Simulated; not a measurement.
This log comes from an electronic-structure code, run on ZnSe (F-43m) from a database of computed structures. The geometry is the r2SCAN minimum.

The cell given to it:
```xyz
2
Lattice="0.0000 2.8324 2.8324 2.8324 0.0000 2.8324 2.8324 2.8324 0.0000" Properties=species:S:1:pos:R:3 pbc="T T T"
Zn    0.0000    0.0000    0.0000
Se    4.2486    4.2486    4.2486
```

The output, standing remarks left out:
```
Pseudopotential: Zn, paw, valence charge 12, recommended cutoff 420 eV (normal)
Pseudopotential: Se, paw, valence charge 16, recommended cutoff 420 eV (normal)
Functional definition: PBE
Crystal: 2 atoms, lattice volume = 45.447 Å³
Basis set: ecut = 420 eV, 893 PW (Γ)
Bands: 18, of which v1, the nominal top of the filled ones, is band 14 counted from 1 (13 counted from 0)
Symmetry: 24 space group operations
Space group: F-43m (ITA 216)
k-points: 16 of 216 (time reversal used)
SCF 1 converged in 6 iterations: F = -8789.520204 eV  dr2 = 4.41e-9
Free energy (F): -8789.520204 eV
Fermi energy:    6.801833 eV
--- Band table (eV; the first three rows and the last of 16) ---
  k-point 0: bands = […, 0.2547, 0.6270, 0.6270, 6.8018, 6.8018, 6.8018, 8.0943, 12.6096, 12.6096, 12.6096]
  k-point 1: bands = […, 0.2814, 0.6252, 0.6252, 4.8954, 6.5486, 6.5486, 9.3561, 12.6779, 13.0126, 13.0126]
  k-point 2: bands = […, 0.4251, 0.6335, 0.6335, 2.7405, 6.1199, 6.1199, 9.4850, 13.2846, 13.2846, 14.3747]
  k-point 15: bands = […, 0.5454, 0.6412, 0.8984, 2.0911, 4.1721, 4.2429, 11.2704, 11.6133, 15.0743, 15.4110]
--- G₀W₀: ω_p = 29.1463 eV, 216 q-points, 336 empty bands' worth ---
    ik  band        ε_KS         Σx   Σc(E_QP)       V_xc       Z   E_QP_lin       E_QP  E_QP is
     0    13      6.8018   -21.8115     1.9952   -18.8871  0.7920     5.8677     5.8726  root
     0    14      6.8018   -21.8115     1.9952   -18.8871  0.7920     5.8677     5.8726  root
     0    15      8.0943    -9.7773    -3.8648   -13.8027  0.8157     8.2550     8.2549  root
     0    16     12.6096    -6.9832    -4.4974   -11.6599  0.8104    12.7891    12.7889  root
     1    13      6.5486   -21.3557     2.0279   -18.3793  0.7918     5.5948     5.6001  root
     1    14      6.5486   -21.3557     2.0279   -18.3793  0.7918     5.5948     5.6001  root
     1    15      9.3561    -9.9808    -3.9258   -14.0661  0.8111     9.5156     9.5155  root
     1    16     12.6779    -7.6924    -4.4713   -12.3081  0.8070    12.8222    12.8222  root
     2    13      6.1199   -20.6662     2.1011   -17.5833  0.7909     5.1323     5.1382  root
     2    14      6.1199   -20.6662     2.1011   -17.5833  0.7909     5.1323     5.1382  root
     2    15      9.4850    -8.8742    -4.0851   -13.1381  0.8138     9.6641     9.6639  root
     2    16     13.2846    -7.1954    -4.5635   -11.9399  0.8068    13.4657    13.4656  root
     3    13      5.9317   -20.3545     2.1292   -17.2304  0.7905     4.9306     4.9368  root
     3    14      5.9317   -20.3545     2.1292   -17.2304  0.7905     4.9306     4.9368  root
     3    15      9.3476    -8.9315    -4.0312   -13.1309  0.8145     9.5159     9.5157  root
     3    16     13.1897    -7.1819    -4.4690   -11.8077  0.8094    13.3466    13.3464  root
     4    13      6.1116   -20.7025     2.1050   -17.6163  0.7911     5.1245     5.1304  root
     4    14      6.1116   -20.7025     2.1050   -17.6163  0.7911     5.1245     5.1304  root
     4    15     10.0863   -10.8578    -3.9850   -15.0274  0.8062    10.2710    10.2708  root
     4    16     11.4785    -6.6879    -4.2528   -11.0255  0.8158    11.5635    11.5634  root
     6    13      4.9028   -19.6847     2.3479   -16.2911  0.7876     3.8493     3.8571  root
     6    14      5.5475   -19.8280     2.2022   -16.6037  0.7896     4.5184     4.5254  root
     6    15     10.4496    -9.2298    -4.1547   -13.5702  0.8102    10.6355    10.6352  root
     6    16     12.5698    -7.2400    -4.3883   -11.7300  0.8095    12.6715    12.6714  root
     8    13      5.3507   -19.7095     2.2303   -16.4518  0.7896     4.3162     4.3232  root
     8    14      6.4180   -21.1220     2.0438   -18.1191  0.7915     5.4534     5.4589  root
     8    15     10.3889    -9.7756    -4.3038   -14.3377  0.8069    10.6475    10.6472  root
     8    16     12.5791    -7.8777    -4.3386   -12.3123  0.8101    12.6751    12.6750  root
     9    13      5.0586   -19.1986     2.3060   -15.8371  0.7881     3.9953     4.0031  root
     9    14      5.0586   -19.1986     2.3060   -15.8371  0.7881     3.9953     4.0031  root
     9    15     10.2236    -7.0227    -3.8918   -10.9046  0.8195    10.2136    10.2136  root
     9    16     10.7206    -8.9399    -4.1198   -13.1987  0.8101    10.8597    10.8596  root
    12    13      4.6111   -18.3406     2.3449   -14.9187  0.7867     3.5249     3.5341  root
    12    14      4.6111   -18.3406     2.3449   -14.9187  0.7867     3.5249     3.5341  root
    12    15      9.7855    -7.0856    -3.6708   -10.6549  0.8217     9.6841     9.6840  root
    12    16     10.2660    -8.9923    -3.9449   -13.0546  0.8127    10.3835    10.3834  root
```

The points are ik 0 = (0, 0, 0) (Γ), ik 1 = (0, 0, 1/6), ik 2 = (0, 0, 1/3), ik 3 = (0, 0, -1/2), ik 4 = (0, 1/6, 1/6), ik 6 = (0, 1/6, -1/2), ik 8 = (0, 1/6, -1/6), ik 9 = (0, 1/3, 1/3), ik 12 = (0, -1/2, -1/2); band 14 is the last filled one.

Q: Which of these blocks stood in the input: relax, gw, phonons, dielectric, magnetization (spin_orbit)?

A: gw. The quasiparticle table needs the gw block.

Q: Which k mesh was typed?

A: 6×6×6, Γ-centred.

Q: How were the bands filled?

A: Fixed occupations.

Wall time 42 s on 1 × NVIDIA H100 80GB HBM3 with 4 threads of AMD EPYC 7R13 Processor (Zen 3), on a shared host, load about 3.3 per core; peak host memory 3.1 GiB.

(Simulation; spin polarisation is off.)

The runs are scalar-relativistic, without spin-orbit coupling.
